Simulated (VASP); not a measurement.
# SiC (Moissanite 3C) (F-43m) in VASP: notebook, part 7 of 8

VASP 6.6.1.

### 93 Equation of state, r2SCAN, 10.04 Å³/atom

INCAR

```
PREC = Accurate
ENCUT = 900
EDIFF = 1E-7
ISMEAR = 0
SIGMA = 0.05
LREAL = F
LASPH = T
NELM = 100
ALGO = Normal
ISIF = 2
LWAVE = F
LCHARG = F
METAGGA = R2SCAN
LMIXTAU = T
ADDGRID = F
```

KPOINTS

```
Automatic mesh
0
Gamma
  6 6 6
```

POSCAR

```
SiC
1.0
    0.0000000000      2.1569883941      2.1569883941
    2.1569883941      0.0000000000      2.1569883941
    2.1569883941      2.1569883941      0.0000000000
Si C
1 1
Direct
    0.0000000000      0.0000000000      0.0000000000
    0.7500000000      0.7500000000      0.7500000000
```

Potentials or basis: VASP PAW PBE potentials, release 64 (Si, C).

The run is started by

```sh
$ cat potpaw_PBE.64/Si/POTCAR potpaw_PBE.64/C/POTCAR > POTCAR
$ mpirun -np 1 vasp_std > vasp.out
```

Run time: 20 s. Hardware: 1 thread of Intel Xeon 6975P-C (Granite Rapids), shared host; peak memory 0.16 GiB.

These settings aren't checked as converged: the numbers below hold their error.

Results:

```yaml
Free_energy: -19.3143 eV
Pressure: 6.8 GPa
Band_gap_on_the_k_mesh: 1.70 eV, indirect (least direct gap 5.10 eV)
```

Caveat: the k mesh is coarse (spacing up to 0.42 Å⁻¹), so the values aren't converged; the PAW data sets were made with another functional, which shifts forces and pressure a little.

### 94 Equation of state, r2SCAN, 10.66 Å³/atom

INCAR is that of step 93.

KPOINTS is that of step 93.

POSCAR

```
SiC
1.0
    0.0000000000      2.2005756606      2.2005756606
    2.2005756606      0.0000000000      2.2005756606
    2.2005756606      2.2005756606      0.0000000000
Si C
1 1
Direct
    0.0000000000      0.0000000000      0.0000000000
    0.7500000000      0.7500000000      0.7500000000
```

The run is started by

```sh
$ cat potpaw_PBE.64/Si/POTCAR potpaw_PBE.64/C/POTCAR > POTCAR
$ mpirun -np 1 vasp_std > vasp.out
```

It took 20 s on 1 thread of Intel Xeon 6975P-C (Granite Rapids), shared host; peak memory 0.17 GiB.

The run converged, but some of its settings lie outside the range that counts as converged, so its numbers aren't taken as properties of the crystal.

Results:

- Free energy: -19.3121 eV
- Pressure: -6.8 GPa
- Band gap on the k mesh: 1.74 eV, indirect (least direct gap 5.02 eV)

Caveat: the PAW data sets were made with another functional, which shifts forces and pressure a little.

### 95 Equation of state, r2SCAN, 10.04 Å³/atom

Changes to INCAR since step 94:

```diff
@@ -1,3 +1,3 @@
 PREC = Accurate
-ENCUT = 900
+ENCUT = 340
 EDIFF = 1E-7
```

KPOINTS

```
Automatic mesh
0
Gamma
  11 11 11
```

POSCAR

```
SiC
1.0
    0.0000000000      2.1569883941      2.1569883941
    2.1569883941      0.0000000000      2.1569883941
    2.1569883941      2.1569883941      0.0000000000
Si C
1 1
Direct
    0.0000000000      0.0000000000      0.0000000000
    0.7500000000      0.7500000000      0.7500000000
```

The run is started by

```sh
$ cat potpaw_PBE.64/Si/POTCAR potpaw_PBE.64/C/POTCAR > POTCAR
$ mpirun -np 1 vasp_std > vasp.out
```

Wall time 14 s (1 thread of Intel Xeon 6975P-C (Granite Rapids), shared host); peak memory 0.12 GiB.

The run converged, but a check on its numbers failed (symmetry, net force, bounds or a known fault of this set-up), so they aren't taken as properties of the crystal.

Caveat: the cutoff lies under the usual one of these potentials, so the numbers hold a large basis-set error; the PAW data sets were made with another functional, which shifts forces and pressure a little; an odd mesh through Γ misses points on the zone boundary, where band edges often lie.

### 96 Equation of state, r2SCAN, 10.66 Å³/atom

INCAR is that of step 95.

KPOINTS is that of step 95.

POSCAR

```
SiC
1.0
    0.0000000000      2.2005756606      2.2005756606
    2.2005756606      0.0000000000      2.2005756606
    2.2005756606      2.2005756606      0.0000000000
Si C
1 1
Direct
    0.0000000000      0.0000000000      0.0000000000
    0.7500000000      0.7500000000      0.7500000000
```

Potentials or basis: VASP PAW PBE potentials, release 64 (Si, C).

The run is started by

```sh
$ cat potpaw_PBE.64/Si/POTCAR potpaw_PBE.64/C/POTCAR > POTCAR
$ mpirun -np 1 vasp_std > vasp.out
```

Wall time 22 s (1 thread of Intel Xeon 6975P-C (Granite Rapids), shared host); peak memory 0.12 GiB.

The run converged, but a check on its numbers failed (symmetry, net force, bounds or a known fault of this set-up), so they aren't taken as properties of the crystal.

Caveat: the cutoff lies under the usual one of these potentials, so the numbers hold a large basis-set error; the PAW data sets were made with another functional, which shifts forces and pressure a little; an odd mesh through Γ misses points on the zone boundary, where band edges often lie.

### 97 Equation of state, r2SCAN, 10.04 Å³/atom

Changes to INCAR since step 96:

```diff
@@ -1,3 +1,3 @@
 PREC = Accurate
-ENCUT = 340
+ENCUT = 400
 EDIFF = 1E-7
```

KPOINTS is that of step 96.

POSCAR

```
SiC
1.0
    0.0000000000      2.1569883941      2.1569883941
    2.1569883941      0.0000000000      2.1569883941
    2.1569883941      2.1569883941      0.0000000000
Si C
1 1
Direct
    0.0000000000      0.0000000000      0.0000000000
    0.7500000000      0.7500000000      0.7500000000
```

The run is started by

```sh
$ cat potpaw_PBE.64/Si/POTCAR potpaw_PBE.64/C/POTCAR > POTCAR
$ mpirun -np 1 vasp_std > vasp.out
```

It took 19 s on 1 thread of Intel Xeon 6975P-C (Granite Rapids), shared host; peak memory 0.12 GiB.

The run converged, but some of its settings lie outside the range that counts as converged, so its numbers aren't taken as properties of the crystal.

Results:

```
Free energy            : -19.3235 eV
Band gap on the k mesh : 1.81 eV, indirect (least direct gap 5.16 eV)
```

Caveat: the cutoff is under 1.25 times the usual one of these potentials, so pressure, stress and relaxed cells hold a basis-set (Pulay) error; the PAW data sets were made with another functional, which shifts forces and pressure a little; an odd mesh through Γ misses points on the zone boundary, where band edges often lie.

### 98 Equation of state, r2SCAN, 10.66 Å³/atom

INCAR is that of step 97.

KPOINTS is that of step 97.

POSCAR

```
SiC
1.0
    0.0000000000      2.2005756606      2.2005756606
    2.2005756606      0.0000000000      2.2005756606
    2.2005756606      2.2005756606      0.0000000000
Si C
1 1
Direct
    0.0000000000      0.0000000000      0.0000000000
    0.7500000000      0.7500000000      0.7500000000
```

The run is started by

```sh
$ cat potpaw_PBE.64/Si/POTCAR potpaw_PBE.64/C/POTCAR > POTCAR
$ mpirun -np 1 vasp_std > vasp.out
```

Run time: 18 s. Hardware: 1 thread of Intel Xeon 6975P-C (Granite Rapids), shared host; peak memory 0.12 GiB.

These settings aren't checked as converged: the numbers below hold their error.

What came out:

| Property | Result |
| --- | --- |
| Free energy | -19.3215 eV |
| Band gap on the k mesh | 1.84 eV, indirect (least direct gap 5.07 eV) |

Caveat: the cutoff is under 1.25 times the usual one of these potentials, so pressure, stress and relaxed cells hold a basis-set (Pulay) error; the PAW data sets were made with another functional, which shifts forces and pressure a little; an odd mesh through Γ misses points on the zone boundary, where band edges often lie.

### 99 Equation of state, r2SCAN, 10.04 Å³/atom

Changes to INCAR since step 98:

```diff
@@ -1,3 +1,3 @@
 PREC = Accurate
-ENCUT = 400
+ENCUT = 460
 EDIFF = 1E-7
```

KPOINTS is that of step 98.

POSCAR

```
SiC
1.0
    0.0000000000      2.1569883941      2.1569883941
    2.1569883941      0.0000000000      2.1569883941
    2.1569883941      2.1569883941      0.0000000000
Si C
1 1
Direct
    0.0000000000      0.0000000000      0.0000000000
    0.7500000000      0.7500000000      0.7500000000
```

Potentials or basis: VASP PAW PBE potentials, release 64 (Si, C).

The run is started by

```sh
$ cat potpaw_PBE.64/Si/POTCAR potpaw_PBE.64/C/POTCAR > POTCAR
$ mpirun -np 1 vasp_std > vasp.out
```

Wall time 19 s (1 thread of Intel Xeon 6975P-C (Granite Rapids), shared host); peak memory 0.13 GiB.

These settings aren't checked as converged: the numbers below hold their error.

What came out:

- Free energy: -19.3171 eV
- Pressure: 6.8 GPa
- Band gap on the k mesh: 1.81 eV, indirect (least direct gap 5.16 eV)

Caveat: the cutoff is under 1.25 times the usual one of these potentials, so pressure, stress and relaxed cells hold a basis-set (Pulay) error; the PAW data sets were made with another functional, which shifts forces and pressure a little; an odd mesh through Γ misses points on the zone boundary, where band edges often lie.

### 100 Equation of state, r2SCAN, 10.66 Å³/atom

INCAR is that of step 99.

KPOINTS is that of step 99.

POSCAR

```
SiC
1.0
    0.0000000000      2.2005756606      2.2005756606
    2.2005756606      0.0000000000      2.2005756606
    2.2005756606      2.2005756606      0.0000000000
Si C
1 1
Direct
    0.0000000000      0.0000000000      0.0000000000
    0.7500000000      0.7500000000      0.7500000000
```

The run is started by

```sh
$ cat potpaw_PBE.64/Si/POTCAR potpaw_PBE.64/C/POTCAR > POTCAR
$ mpirun -np 1 vasp_std > vasp.out
```

Run time: 19 s. Hardware: 1 thread of Intel Xeon 6975P-C (Granite Rapids), shared host; peak memory 0.14 GiB.

These settings aren't checked as converged: the numbers below hold their error.

Results:

| Property | Result |
| --- | --- |
| Free energy | -19.3155 eV |
| Pressure | -6.8 GPa |
| Band gap on the k mesh | 1.84 eV, indirect (least direct gap 5.07 eV) |

Caveat: the cutoff is under 1.25 times the usual one of these potentials, so pressure, stress and relaxed cells hold a basis-set (Pulay) error; the PAW data sets were made with another functional, which shifts forces and pressure a little; an odd mesh through Γ misses points on the zone boundary, where band edges often lie.

### 101 Equation of state, r2SCAN, 10.04 Å³/atom

Changes to INCAR since step 100:

```diff
@@ -3,3 +3,3 @@
 EDIFF = 1E-7
-ISMEAR = 0
+ISMEAR = -5
 SIGMA = 0.05
```

KPOINTS is that of step 100.

POSCAR

```
SiC
1.0
    0.0000000000      2.1569883941      2.1569883941
    2.1569883941      0.0000000000      2.1569883941
    2.1569883941      2.1569883941      0.0000000000
Si C
1 1
Direct
    0.0000000000      0.0000000000      0.0000000000
    0.7500000000      0.7500000000      0.7500000000
```

The run is started by

```sh
$ cat potpaw_PBE.64/Si/POTCAR potpaw_PBE.64/C/POTCAR > POTCAR
$ mpirun -np 1 vasp_std > vasp.out
```

Run time: 19 s. Hardware: 1 thread of Intel Xeon 6975P-C (Granite Rapids), shared host; peak memory 0.14 GiB.

The run converged, but some of its settings lie outside the range that counts as converged, so its numbers aren't taken as properties of the crystal.

What came out:

```
Free energy            : -19.3171 eV
Pressure               : 6.8 GPa
Band gap on the k mesh : 1.81 eV, indirect (least direct gap 5.16 eV)
```

Caveat: the cutoff is under 1.25 times the usual one of these potentials, so pressure, stress and relaxed cells hold a basis-set (Pulay) error; the PAW data sets were made with another functional, which shifts forces and pressure a little; an odd mesh through Γ misses points on the zone boundary, where band edges often lie.

### 102 Equation of state, r2SCAN, 10.66 Å³/atom

INCAR is that of step 101.

KPOINTS is that of step 101.

POSCAR

```
SiC
1.0
    0.0000000000      2.2005756606      2.2005756606
    2.2005756606      0.0000000000      2.2005756606
    2.2005756606      2.2005756606      0.0000000000
Si C
1 1
Direct
    0.0000000000      0.0000000000      0.0000000000
    0.7500000000      0.7500000000      0.7500000000
```

Potentials or basis: VASP PAW PBE potentials, release 64 (Si, C).

The run is started by

```sh
$ cat potpaw_PBE.64/Si/POTCAR potpaw_PBE.64/C/POTCAR > POTCAR
$ mpirun -np 1 vasp_std > vasp.out
```

Run time: 19 s. Hardware: 1 thread of Intel Xeon 6975P-C (Granite Rapids), shared host; peak memory 0.14 GiB.

The run converged, but some of its settings lie outside the range that counts as converged, so its numbers aren't taken as properties of the crystal.

Results:

- Free energy: -19.3155 eV
- Pressure: -6.8 GPa
- Band gap on the k mesh: 1.84 eV, indirect (least direct gap 5.07 eV)

Caveat: the cutoff is under 1.25 times the usual one of these potentials, so pressure, stress and relaxed cells hold a basis-set (Pulay) error; the PAW data sets were made with another functional, which shifts forces and pressure a little; an odd mesh through Γ misses points on the zone boundary, where band edges often lie.

### 103 Equation of state, r2SCAN, 10.04 Å³/atom

Changes to INCAR since step 102:

```diff
@@ -1,5 +1,5 @@
-PREC = Accurate
-ENCUT = 460
+PREC = Low
+ENCUT = 520
 EDIFF = 1E-7
-ISMEAR = -5
+ISMEAR = 0
 SIGMA = 0.05
```

KPOINTS is that of step 102.

POSCAR

```
SiC
1.0
    0.0000000000      2.1569883941      2.1569883941
    2.1569883941      0.0000000000      2.1569883941
    2.1569883941      2.1569883941      0.0000000000
Si C
1 1
Direct
    0.0000000000      0.0000000000      0.0000000000
    0.7500000000      0.7500000000      0.7500000000
```

The run is started by

```sh
$ cat potpaw_PBE.64/Si/POTCAR potpaw_PBE.64/C/POTCAR > POTCAR
$ mpirun -np 1 vasp_std > vasp.out
```

Run time: 16 s. Hardware: 1 thread of Intel Xeon 6975P-C (Granite Rapids), shared host; peak memory 0.11 GiB.

The run converged, but some of its settings lie outside the range that counts as converged, so its numbers aren't taken as properties of the crystal.

Results:

```
Free energy            : -19.3172 eV
Pressure               : 7.0 GPa
Band gap on the k mesh : 1.81 eV, indirect (least direct gap 5.16 eV)
```

Caveat: the PAW data sets were made with another functional, which shifts forces and pressure a little; an odd mesh through Γ misses points on the zone boundary, where band edges often lie.

### 104 Equation of state, r2SCAN, 10.66 Å³/atom

INCAR is that of step 103.

KPOINTS is that of step 103.

POSCAR

```
SiC
1.0
    0.0000000000      2.2005756606      2.2005756606
    2.2005756606      0.0000000000      2.2005756606
    2.2005756606      2.2005756606      0.0000000000
Si C
1 1
Direct
    0.0000000000      0.0000000000      0.0000000000
    0.7500000000      0.7500000000      0.7500000000
```

The run is started by

```sh
$ cat potpaw_PBE.64/Si/POTCAR potpaw_PBE.64/C/POTCAR > POTCAR
$ mpirun -np 1 vasp_std > vasp.out
```

It took 16 s on 1 thread of Intel Xeon 6975P-C (Granite Rapids), shared host; peak memory 0.11 GiB.

The run converged, but some of its settings lie outside the range that counts as converged, so its numbers aren't taken as properties of the crystal.

Results:

- Free energy: -19.3113 eV
- Pressure: -6.8 GPa
- Band gap on the k mesh: 1.84 eV, indirect (least direct gap 5.07 eV)

Caveat: the PAW data sets were made with another functional, which shifts forces and pressure a little; an odd mesh through Γ misses points on the zone boundary, where band edges often lie.

### 105 Equation of state, r2SCAN, 10.04 Å³/atom

Changes to INCAR since step 104:

```diff
@@ -1,2 +1,2 @@
-PREC = Low
+PREC = Normal
 ENCUT = 520
```

KPOINTS is that of step 104.

POSCAR

```
SiC
1.0
    0.0000000000      2.1569883941      2.1569883941
    2.1569883941      0.0000000000      2.1569883941
    2.1569883941      2.1569883941      0.0000000000
Si C
1 1
Direct
    0.0000000000      0.0000000000      0.0000000000
    0.7500000000      0.7500000000      0.7500000000
```

Potentials or basis: VASP PAW PBE potentials, release 64 (Si, C).

The run is started by

```sh
$ cat potpaw_PBE.64/Si/POTCAR potpaw_PBE.64/C/POTCAR > POTCAR
$ mpirun -np 1 vasp_std > vasp.out
```

It took 18 s on 1 thread of Intel Xeon 6975P-C (Granite Rapids), shared host; peak memory 0.11 GiB.

These settings aren't checked as converged: the numbers below hold their error.

What came out:

| Item | Value |
| --- | --- |
| Free energy | -19.3147 eV |
| Pressure | 6.8 GPa |
| Band gap on the k mesh | 1.81 eV, indirect (least direct gap 5.16 eV) |

Caveat: the PAW data sets were made with another functional, which shifts forces and pressure a little; an odd mesh through Γ misses points on the zone boundary, where band edges often lie.

### 106 Equation of state, r2SCAN, 10.66 Å³/atom

INCAR is that of step 105.

KPOINTS is that of step 105.

POSCAR

```
SiC
1.0
    0.0000000000      2.2005756606      2.2005756606
    2.2005756606      0.0000000000      2.2005756606
    2.2005756606      2.2005756606      0.0000000000
Si C
1 1
Direct
    0.0000000000      0.0000000000      0.0000000000
    0.7500000000      0.7500000000      0.7500000000
```

The run is started by

```sh
$ cat potpaw_PBE.64/Si/POTCAR potpaw_PBE.64/C/POTCAR > POTCAR
$ mpirun -np 1 vasp_std > vasp.out
```

It took 18 s on 1 thread of Intel Xeon 6975P-C (Granite Rapids), shared host; peak memory 0.11 GiB.

The run converged, but some of its settings lie outside the range that counts as converged, so its numbers aren't taken as properties of the crystal.

What came out:

* Free energy: -19.3130 eV
* Pressure: -6.7 GPa
* Band gap on the k mesh: 1.84 eV, indirect (least direct gap 5.07 eV)

Caveat: the PAW data sets were made with another functional, which shifts forces and pressure a little; an odd mesh through Γ misses points on the zone boundary, where band edges often lie.

### 107 Equation of state, r2SCAN, 10.04 Å³/atom

Changes to INCAR since step 106:

```diff
@@ -1,2 +1,2 @@
-PREC = Normal
+PREC = Accurate
 ENCUT = 520
@@ -5,3 +5,3 @@
 SIGMA = 0.05
-LREAL = F
+LREAL = Auto
 LASPH = T
```

KPOINTS is that of step 106.

POSCAR

```
SiC
1.0
    0.0000000000      2.1569883941      2.1569883941
    2.1569883941      0.0000000000      2.1569883941
    2.1569883941      2.1569883941      0.0000000000
Si C
1 1
Direct
    0.0000000000      0.0000000000      0.0000000000
    0.7500000000      0.7500000000      0.7500000000
```

The run is started by

```sh
$ cat potpaw_PBE.64/Si/POTCAR potpaw_PBE.64/C/POTCAR > POTCAR
$ mpirun -np 1 vasp_std > vasp.out
```

Run time: 22 s. Hardware: 1 thread of Intel Xeon 6975P-C (Granite Rapids), shared host; peak memory 0.13 GiB.

These settings aren't checked as converged: the numbers below hold their error.

Results:

```yaml
Free_energy: -19.3155 eV
Pressure: 6.8 GPa
Band_gap_on_the_k_mesh: 1.81 eV, indirect (least direct gap 5.16 eV)
```

Caveat: the PAW data sets were made with another functional, which shifts forces and pressure a little; an odd mesh through Γ misses points on the zone boundary, where band edges often lie.

### 108 Equation of state, r2SCAN, 10.66 Å³/atom

INCAR is that of step 107.

KPOINTS is that of step 107.

POSCAR

```
SiC
1.0
    0.0000000000      2.2005756606      2.2005756606
    2.2005756606      0.0000000000      2.2005756606
    2.2005756606      2.2005756606      0.0000000000
Si C
1 1
Direct
    0.0000000000      0.0000000000      0.0000000000
    0.7500000000      0.7500000000      0.7500000000
```

Potentials or basis: VASP PAW PBE potentials, release 64 (Si, C).

The run is started by

```sh
$ cat potpaw_PBE.64/Si/POTCAR potpaw_PBE.64/C/POTCAR > POTCAR
$ mpirun -np 1 vasp_std > vasp.out
```

It took 21 s on 1 thread of Intel Xeon 6975P-C (Granite Rapids), shared host; peak memory 0.14 GiB.

These settings aren't checked as converged: the numbers below hold their error.

What came out:

```yaml
Free_energy: -19.3134 eV
Pressure: -6.7 GPa
Band_gap_on_the_k_mesh: 1.84 eV, indirect (least direct gap 5.07 eV)
```

Caveat: the PAW data sets were made with another functional, which shifts forces and pressure a little; an odd mesh through Γ misses points on the zone boundary, where band edges often lie.

### 109 Equation of state, r2SCAN, 10.04 Å³/atom

Changes to INCAR since step 108:

```diff
@@ -2,6 +2,6 @@
 ENCUT = 520
-EDIFF = 1E-7
+EDIFF = 1E-5
 ISMEAR = 0
 SIGMA = 0.05
-LREAL = Auto
+LREAL = F
 LASPH = T
```

KPOINTS is that of step 108.

POSCAR

```
SiC
1.0
    0.0000000000      2.1569883941      2.1569883941
    2.1569883941      0.0000000000      2.1569883941
    2.1569883941      2.1569883941      0.0000000000
Si C
1 1
Direct
    0.0000000000      0.0000000000      0.0000000000
    0.7500000000      0.7500000000      0.7500000000
```

The run is started by

```sh
$ cat potpaw_PBE.64/Si/POTCAR potpaw_PBE.64/C/POTCAR > POTCAR
$ mpirun -np 1 vasp_std > vasp.out
```

It took 15 s on 1 thread of Intel Xeon 6975P-C (Granite Rapids), shared host; peak memory 0.14 GiB.

These settings aren't checked as converged: the numbers below hold their error.

Results:

```yaml
Free_energy: -19.3147 eV
Pressure: 6.8 GPa
Band_gap_on_the_k_mesh: 1.81 eV, indirect (least direct gap 5.16 eV)
```

Caveat: the PAW data sets were made with another functional, which shifts forces and pressure a little; an odd mesh through Γ misses points on the zone boundary, where band edges often lie.

### 110 Equation of state, r2SCAN, 10.66 Å³/atom

INCAR is that of step 109.

KPOINTS is that of step 109.

POSCAR

```
SiC
1.0
    0.0000000000      2.2005756606      2.2005756606
    2.2005756606      0.0000000000      2.2005756606
    2.2005756606      2.2005756606      0.0000000000
Si C
1 1
Direct
    0.0000000000      0.0000000000      0.0000000000
    0.7500000000      0.7500000000      0.7500000000
```

The run is started by

```sh
$ cat potpaw_PBE.64/Si/POTCAR potpaw_PBE.64/C/POTCAR > POTCAR
$ mpirun -np 1 vasp_std > vasp.out
```

Run time: 14 s. Hardware: 1 thread of Intel Xeon 6975P-C (Granite Rapids), shared host; peak memory 0.13 GiB.

These settings aren't checked as converged: the numbers below hold their error.

Results:

| Quantity | Value |
| --- | --- |
| Free energy | -19.3130 eV |
| Pressure | -6.8 GPa |
| Band gap on the k mesh | 1.84 eV, indirect (least direct gap 5.07 eV) |

Caveat: the PAW data sets were made with another functional, which shifts forces and pressure a little; an odd mesh through Γ misses points on the zone boundary, where band edges often lie.

(Part 7 of 8 ends here.)
